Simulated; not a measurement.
Runs of the program on CuF2. The structure is monoclinic, space group P2_1/c (No. 14). The conventional cell has a = 3.320 Å, b = 4.540 Å, c = 5.343 Å, α = 90.00°, β = 121.44°, γ = 90.00°. Around Cu (site symmetry -1) lie 4 F at 1.91 to 1.93 Å. F (site symmetry 1) has 2 Cu at 1.91 to 1.93 Å as nearest neighbours.

| U | gap on the mesh (eV) | pressure (GPa) | largest force (eV/Å) |
| --- | --- | --- | --- |
| Cu d U = 1 eV | none | (a) | 0.25 |
| Cu d U = 6 eV | none | (b) | 0.26 |
| Cu d U = 4 eV | none | -0.5 | 0.27 |
| Cu d U = 8 eV | none | 0.4 | 0.24 |
| Cu d U = 3 eV | none | -0.7 | 0.28 |

Alike in all rows: task band structure; level PBEsol+U; potentials or basis built-in PAW; no spin polarisation; cell as given; k mesh 9 × 6 × 6; cutoff (eV) 420; smearing fermi-dirac 0.05 eV.

Question: Estimate the missing entries.

Answer: (a) -0.8; (b) -0.1.

Caveats: the run has no spin polarisation; U without spin polarisation on a metal has little footing; the PAW data sets come from PBE, with cores solved anew for the run's functional, which leaves a small shift of forces and pressure.

A gap of «none» marks a metal or a gap under the smearing width.

Timing: 5 timed runs behind this (PBEsol+U band structure; inputs of 6 atoms) needed 6.7 to 8.1 s of wall time each (median 6.9 s), on 2 threads of AMD EPYC 9R45 (Zen 5). Launch command: `dft run input.yaml --threads 2 --pin off --max-ram 5632MiB --backend cpu --events-out ev --progress --plain --runs-dir out`. The hosts were shared with other jobs. The program was a development build.
